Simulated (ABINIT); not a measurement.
# GaAs (Pmm2) in ABINIT: relaxation of cell and atoms with LDA

Aim: the relaxation of cell and atoms of GaAs with LDA.

Everything below comes from runs of ABINIT 10.8.3 (patched build). Logs are shortened: lines on timing, memory, paths and dates and some standing lists are left out, and cuts for length are marked. The log counts tension as positive stress, the text compression.

## 1. The crystal as given

It takes space group Pmm2 (No. 25, orthorhombic). Conventional cell: a = 2.675 Å, b = 5.269 Å, c = 2.822 Å, α = 90.00°, β = 90.00°, γ = 90.00°. As (site symmetry mm2) has 4 As at 2.68 to 2.82 Å and 2 Ga at 2.82 Å as nearest neighbours. Ga (site symmetry mm2) is surrounded by 4 Ga at 2.68 to 2.82 Å and 2 As at 2.82 Å.

Measurements of this composition are mostly on another form, of space group No. 216.

## 2. Relaxation of cell and atoms, LDA

run.abi

```
# Pseudopotentials
pp_dirpath "./"
pseudos "As.LDA_PW-JTH.xml, Ga.LDA_PW-JTH.xml"

# Structure
acell 3*1.0
rprim
     5.0551364361     0.0000000000     0.0000000000
     0.0000000000     9.9578702397     0.0000000000
     0.0000000000     0.0000000000     5.3329960963
ntypat 2
znucl 33 31
natom 2
typat 1 2
xred
     0.0000000000     0.0000000000     0.0006130000
     0.0000000000     0.5000000000     0.6493870000
chkprim 0
chksymtnons 0
tolsym 1.0e-6

# Plane-wave basis
ecut 462.593566 eV
pawecutdg 34.0

# k points
kptopt 1
ngkpt 10 5 9
nshiftk 1
shiftk 0.0 0.0 0.0

# Exchange and correlation
ixc 7

# Bands and occupations
nband 18
occopt 3
tsmear 0.00183747

# SCF cycle
nstep 100
tolvrs 1.0e-9

# Output
iomode 3
prtwf 0
prtden 0
prteig 0
prtebands 0
enunit 1

# Relaxation
ionmov 2
ntime 60
tolmxf 5.0e-5
optcell 2
dilatmx 1.08
ecutsm 0.5
```

Potentials or basis: JTH PAW LDA v2.0.

On the command line:

```bash
abinit run.abi > log 2>&1
```

run.abo:

```text
.Version 10.8.3 of ABINIT
 Symmetries : space group Pm m 2 (# 25); Bravais oP (primitive ortho.)
================================================================================
 Values of the parameters that define the memory need of the present run
     intxc =       0    ionmov =       2      iscf =      17    lmnmax =      18
     lnmax =       6     mgfft =      40  mpssoang =       3    mqgrid =    3001
     natom =       2  nloc_mem =       2    nspden =       1   nspinor =       1
    nsppol =       1      nsym =       4    n1xccc =       1    ntypat =       2
    occopt =       3   xclevel =       1
       mpw =        1146          nfft =       23040          nkpt =          90
 PAW method is used; the additional fine FFT grid is defined by:
   mgfftf=        60    nfftf =     57600
================================================================================
================================================================================

--------------------------------------------------------------------------------
------------- Echo of variables that govern the present computation ------------
--------------------------------------------------------------------------------
 -outvars: echo values of preprocessed input variables --------
            acell      1.0000000000E+00  1.0000000000E+00  1.0000000000E+00 Bohr
              amu      7.49215900E+01  6.97230000E+01
          chkprim           0
      chksymtnons           0
          dilatmx      1.08000000E+00
             ecut      1.70000000E+01 Hartree
           ecutsm      5.00000000E-01 Hartree
           enunit           1
           ionmov           2
                       outvar_i_n : Printing only first  50 k-points.
              ixc           7
                       outvar_i_n : Printing only first  50 k-points.
         kptrlatt       10    0    0      0    5    0      0    0    9
          kptrlen      4.79969649E+01
            natom           2
            nband          18
            ngfft          24      40      24
          ngfftdg          30      60      32
             nkpt          90
            nstep         100
             nsym           4
            ntime          60
           ntypat           2
                       prtocc : prtvol=0, do not print more k-points.
           occopt           3
          optcell           2
        pawecutdg      3.40000000E+01 Hartree
           prtden           0
        prtebands           0
           prteig           0
            prtwf           0
            rprim      5.0551364361E+00  0.0000000000E+00  0.0000000000E+00
                       0.0000000000E+00  9.9578702397E+00  0.0000000000E+00
                       0.0000000000E+00  0.0000000000E+00  5.3329960963E+00
          spgroup          25
           tolsym      1.00000000E-06
           tolvrs      1.00000000E-09
           tsmear      1.83747000E-03 Hartree
            typat      1  2
           useylm           1
                       outvars : Printing only first  50 k-points.
           xangst      0.0000000000E+00  0.0000000000E+00  1.7299472988E-03
                       0.0000000000E+00  2.6347389982E+00  1.8326350515E+00
            xcart      0.0000000000E+00  0.0000000000E+00  3.2691266070E-03
                       0.0000000000E+00  4.9789351199E+00  3.4631783360E+00
             xred      0.0000000000E+00  0.0000000000E+00  6.1300000000E-04
                       0.0000000000E+00  5.0000000000E-01  6.4938700000E-01
            znucl       33.00000   31.00000

================================================================================

 chkinp: Checking input parameters for consistency.

================================================================================
== DATASET  1 ==================================================================

--- !DatasetInfo
iteration_state: {dtset: 1, }
dimensions: {natom: 2, nkpt: 90, mband: 18, nsppol: 1, nspinor: 1, nspden: 1, mpw: 1146, }
cutoff_energies: {ecut:  17.0, pawecutdg:  34.0, }
electrons: {nelect:   2.80000000E+01, charge:   0.00000000E+00, occopt:   3.00000000E+00, tsmear:   1.83747000E-03, }
meta: {optdriver: 0, ionmov: 2, optcell: 2, iscf: 17, paral_kgb: 0, }
...

 Exchange-correlation functional for the present dataset will be:
  LDA: Perdew-Wang 92 LSD fit to Ceperley-Alder data - ixc=7
  J.P.Perdew and Y.Wang, PRB 45, 13244 (1992)

 Real(R)+Recip(G) space primitive vectors, cartesian coordinates (Bohr,Bohr^-1):
 R(1)=  5.0551364  0.0000000  0.0000000  G(1)=  0.1978186  0.0000000  0.0000000
 R(2)=  0.0000000  9.9578702  0.0000000  G(2)=  0.0000000  0.1004231  0.0000000
 R(3)=  0.0000000  0.0000000  5.3329961  G(3)=  0.0000000  0.0000000  0.1875119
 Unit cell volume ucvol=  2.6845445E+02 bohr^3
 Angles (23,13,12)=  9.00000000E+01  9.00000000E+01  9.00000000E+01 degrees

 Coarse grid specifications (used for wave-functions):

 getcut: wavevector=  0.0000  0.0000  0.0000  ngfft=  24  40  24
         ecut(hartree)=     19.829   => boxcut(ratio)=   2.00392

 Fine grid specifications (used for densities):

 getcut: wavevector=  0.0000  0.0000  0.0000  ngfft=  30  60  32
         ecut(hartree)=     39.658   => boxcut(ratio)=   2.09344

--- Pseudopotential description ------------------------------------------------
- pspini: atom type   1  psp file is ./As.LDA_PW-JTH.xml
 Pseudopotential format is: paw10
 basis_size (lnmax)=  6 (lmn_size= 18), orbitals=   0   0   1   1   2   2
 Spheres core radius: rc_sph= 2.10391912
 Shapefunction is BESSEL type: shapef(r,l)=aa(1,l)*jl(q(1,l)*r)+aa(2,l)*jl(q(2,l)*r)
 Radius for shape functions =  1.70360438
 Compensation charge density is not taken into account in XC energy/potential

- pspini: atom type   2  psp file is ./Ga.LDA_PW-JTH.xml
 Pseudopotential format is: paw10
 basis_size (lnmax)=  6 (lmn_size= 18), orbitals=   0   0   1   1   2   2
 Spheres core radius: rc_sph= 2.10359248
 Shapefunction is BESSEL type: shapef(r,l)=aa(1,l)*jl(q(1,l)*r)+aa(2,l)*jl(q(2,l)*r)
 Radius for shape functions =  1.80829011
 Compensation charge density is not taken into account in XC energy/potential

   1.24048493E+03                                ecore*ucvol(ha*bohr**3)
--------------------------------------------------------------------------------

================================================================================

=== [ionmov= 2] Broyden-Fletcher-Goldfarb-Shanno method (forces)
================================================================================

--- Iteration: ( 1/60) Internal Cycle: (1/1)
--------------------------------------------------------------------------------

---SELF-CONSISTENT-FIELD CONVERGENCE--------------------------------------------
[... 1880 lines left out ...]
 Difference of energy with previous step (new-old):
           Absolute (Ha)=-4.11914E-08
           Relative     =-2.12952E-10

 At Broyd/MD step  19, gradients are converged :
  max grad (force/stress) = 2.1094E-05 < tolmxf= 5.0000E-05 ha/bohr (free atoms)

================================================================================

 ----iterations are completed or convergence reached----

 Mean square residual over all n,k,spin=   16.947E-11; max=  27.335E-08
 reduced coordinates (array xred) for    2 atoms
       0.000000000000      0.000000000000     -0.173681673849
       0.000000000000      0.500000000000      0.823681673849
 rms dE/dt=  2.5744E-05; max dE/dt=  1.2605E-05; dE/dt below (all hartree)
    1       0.000000000000      0.000000000000      0.000012604851
    2       0.000000000000      0.000000000000     -0.000061786430

 cartesian coordinates (angstrom) at end:
    1      0.00000000000000     0.00000000000000    -0.46996035281210
    2      0.00000000000000     2.65299562986700     2.22877705787285

 cartesian forces (hartree/bohr) at end:
    1     -0.00000000000000    -0.00000000000000    -0.00000727421189
    2     -0.00000000000000    -0.00000000000000     0.00000727421189
 frms,max,avg= 4.1997682E-06 7.2742119E-06   0.000E+00  0.000E+00  4.809E-06 h/b

 cartesian forces (eV/Angstrom) at end:
    1     -0.00000000000000    -0.00000000000000    -0.00037405501488
    2     -0.00000000000000    -0.00000000000000     0.00037405501488
 frms,max,avg= 2.1596076E-04 3.7405501E-04   0.000E+00  0.000E+00  2.473E-04 e/A
 length scales=  4.908607400945 10.026870307358  5.113356735748 bohr
              =  2.597523172088  5.305991259734  2.705871853940 angstroms
 Fermi (or HOMO) energy (eV) =   6.42723   Average Vxc (eV)= -10.32054
 Eigenvalues (   eV  ) for nkpt=  90  k points:
 kpt#   1, nband= 18, wtk=  0.00222, kpt=  0.0000  0.0000  0.0000 (reduced coord)
 -29.49739  -29.37732  -29.36320  -29.34968  -29.32996   -8.84235   -8.75461   -8.33287
  -8.29286   -8.22843   -7.72563   -1.75417    0.47902   11.13976   12.61297   13.39453
  16.01621   17.08301
 prteigrs : prtvol=0 or 1, do not print more k-points.

--- !EnergyTerms
iteration_state     : {dtset: 1, itime: 19, icycle: 1, }
comment             : Components of total free energy in Hartree
kinetic             :  8.94735061475692E+00
hartree             :  5.25907525826080E+01
xc                  : -3.79868597140022E+00
Ewald energy        : -1.11082558285784E+02
psp_core            :  4.92903277582740E+00
local_psp           : -1.44110851607952E+02
PAW spherical_terms : -9.05206320157739E-01
internal            : -1.93430166212102E+02
'-kT*entropy'       : -3.13854688636433E-04
total_energy        : -1.93430480066790E+02
total_energy_eV     : -5.26351150484296E+03
...

--- !EnergyTermsDC
iteration_state     : {dtset: 1, itime: 19, icycle: 1, }
comment             : '"Double-counting" decomposition of free energy'
band_energy         : -1.36406621765878E+01
Ewald energy        : -1.11082558285784E+02
psp_core            :  4.92903277582740E+00
xc_dc               : -5.15098741117538E+01
PAW spherical_terms : -2.21261030723545E+01
internal            : -1.93430164870653E+02
'-kT*entropy'       : -3.13854688636433E-04
total_energy_dc     : -1.93430478725342E+02
total_energy_dc_eV  : -5.26351146834028E+03
...

--- !EnergyTermsWithPAWCore
iteration_state     : {dtset: 1, itime: 19, icycle: 1, }
comment             : 'Components of total free energy, including PAW core contributions'
Total energy        : -4.19920084707035E+03
Total energy DC     : -4.19920084572890E+03
Total energy (eV)   : -1.14266076174082E+05
Total energy DC (eV): -1.14266076137579E+05
...

 rms coord change=  1.0063E-01   atom, delta coord (reduced):
     1        0.000000000000      0.000000000000     -0.174294673849
     2        0.000000000000      0.000000000000      0.174294673849

 Cartesian components of stress tensor (hartree/bohr^3)
  sigma(1 1)= -2.10937912E-07  sigma(3 2)=  0.00000000E+00
  sigma(2 2)= -1.46147068E-07  sigma(3 1)=  0.00000000E+00
  sigma(3 3)= -1.09462268E-07  sigma(2 1)=  0.00000000E+00

-Cartesian components of stress tensor (GPa)         [Pressure=  4.5754E-03 GPa]
- sigma(1 1)= -6.20600762E-03  sigma(3 2)=  0.00000000E+00
- sigma(2 2)= -4.29979519E-03  sigma(3 1)=  0.00000000E+00
- sigma(3 3)= -3.22049111E-03  sigma(2 1)=  0.00000000E+00

== END DATASET(S) ==============================================================
================================================================================

 -outvars: echo values of variables after computation  --------
            acell      4.9086074009E+00  1.0026870307E+01  5.1133567357E+00 Bohr
           etotal     -1.9343047873E+02
            fcart     -0.0000000000E+00 -0.0000000000E+00 -7.2742118897E-06
                      -0.0000000000E+00 -0.0000000000E+00  7.2742118897E-06
           strten     -2.1093791159E-07 -1.4614706802E-07 -1.0946226803E-07
                       0.0000000000E+00  0.0000000000E+00  0.0000000000E+00
           xangst      0.0000000000E+00  0.0000000000E+00 -4.6996035281E-01
                       0.0000000000E+00  2.6529956299E+00  2.2287770579E+00
             xred      0.0000000000E+00  0.0000000000E+00 -1.7368167385E-01
                       0.0000000000E+00  5.0000000000E-01  8.2368167385E-01
 Calculation completed.
```

It took 15 min on 1 thread of AMD EPYC 7R43 (Zen 3), shared host; peak memory 0.13 GiB.

What came out:

* Free energy: -5263.5115 eV
* Relaxed volume: 18.65 Å³/atom
* Relaxed cell: a = 2.598 Å, b = 5.306 Å, c = 2.706 Å, α = 90.00°, β = 90.00°, γ = 90.00°
* Space group after relaxing (to 0.05 Å): Pmmm (No. 47)
* Energy gained by relaxing: 50.0 meV/atom
* Ionic steps: 19
* Pressure after relaxing: 0.0 GPa
* Band gap on the k mesh: none (metal or under the smearing width)
* Valence electrons inside the program's atomic spheres: As 12.62; Ga 11.06

The path:
```
step  energy change (eV)  largest force (eV/Å)  pressure (GPa)  volume (Å³)
   1              0.0000                0.0981           -5.20        39.78
   2             -0.0198                0.0917           -4.33        39.15
   3             -0.0569                0.0542            0.63        36.38
   4             -0.0575                0.0591           -0.04        36.70
   5             -0.0576                0.0592           -0.01        36.69
   6             -0.0607                0.0695            0.76        36.42
   7             -0.0618                0.0700            0.65        36.50
   8             -0.0703                0.0789           -0.46        37.21
   9             -0.0835                0.0594           -1.34        38.04
  10             -0.0868                0.0559           -0.87        37.79
  11             -0.0939                0.0185            0.46        37.15
  12             -0.0959                0.0238            0.77        36.91
  13             -0.0978                0.0154            0.24        37.17
  14             -0.0991                0.0109           -0.15        37.36
  15             -0.0995                0.0074           -0.31        37.44
  16             -0.0999                0.0020           -0.12        37.34
  17             -0.1000                0.0016           -0.01        37.30
  18             -0.1000                0.0001            0.01        37.29
  19             -0.1000                0.0004            0.00        37.29
```

Final structure:
```cif
data_structure
_symmetry_space_group_name_H-M 'P 1'
_symmetry_Int_Tables_number 1
_cell_length_a 2.5975
_cell_length_b 5.3060
_cell_length_c 2.7059
_cell_angle_alpha 90.000
_cell_angle_beta 90.000
_cell_angle_gamma 90.000
_cell_volume 37.29
loop_
_atom_site_label
_atom_site_type_symbol
_atom_site_fract_x
_atom_site_fract_y
_atom_site_fract_z
_atom_site_occupancy
As1 As 0.00000 0.00000 0.82632 1
Ga1 Ga 0.00000 0.50000 0.82368 1
```

Levels at points of the mesh, in eV from the Fermi level:
```csv
k point,band 11,band 12,band 13,band 14,band 15,band 16,band 17,band 18
"(0.00, 0.00, 0.00)",-14.15,-8.18,-5.95,4.71,6.19,6.97,9.59,10.66
"(0.50, 0.00, 0.00)",-10.26,-6.46,-3.13,-2.56,-1.98,3.46,7.50,10.48
```

## 3. For comparison

An earlier run on the cell as given: functional PBE; potentials or basis JTH PAW PBE v2.0; cutoff 463 eV; k mesh 10 × 5 × 9; occupations fermi-dirac, width 0.05 eV; no spin polarisation.

* Pressure: -0.1 GPa
* Largest force: 0.061 eV/Å
* Band gap on the k mesh: none (metal or under the smearing width)
* Valence electrons inside the program's atomic spheres: As 12.56; Ga 10.98
